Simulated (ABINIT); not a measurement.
A run of ABINIT 10.8.3 (patched build) is set up as follows.

Contents of run.abi:

```
# Pseudopotentials
pp_dirpath "./"
pseudos "Ru.GGA_PBE-JTH.xml, Si.GGA_PBE-JTH.xml"

# Structure
acell 3*1.0 Angstrom
rprim
     2.9161240700     0.0000000000     0.0000000000
     0.0000000000     2.9161240700     0.0000000000
     0.0000000000     0.0000000000     2.9161240700
ntypat 2
znucl 44 14
natom 2
typat 1 2
xred
     0.0000000000     0.0000000000     0.0000000000
     0.5000000000     0.5000000000     0.5000000000

# Plane-wave basis
ecut 18.0
pawecutdg 36.0

# k points
kptopt 1
ngkpt 9 9 9
nshiftk 1
shiftk 0.0 0.0 0.0

# Exchange and correlation
ixc 7

# Bands and occupations
nband 14
occopt 3
tsmear 0.05 eV

# SCF cycle
nstep 100
tolvrs 1.0e-9

# Output
iomode 3
prtwf 0
prtden 0
prteig 0
prtebands 0
enunit 1
```

Potentials or basis: JTH PAW PBE v2.0.

Run with:

```bash
$ abinit run.abi > log 2>&1
```

(1) Predict the band gap on the k mesh.

(2) Estimate the pressure.

Answers

(1) none (metal or under the smearing width).

(2) -5.2 GPa.

Caveat: the PAW data sets were made with another functional, which shifts forces and pressure a little.

Time and hardware: the LDA single point behind this (2 atoms in its input) took 22 s of wall time on one thread of Arm Neoverse V1. The host was shared, so the time is rough.
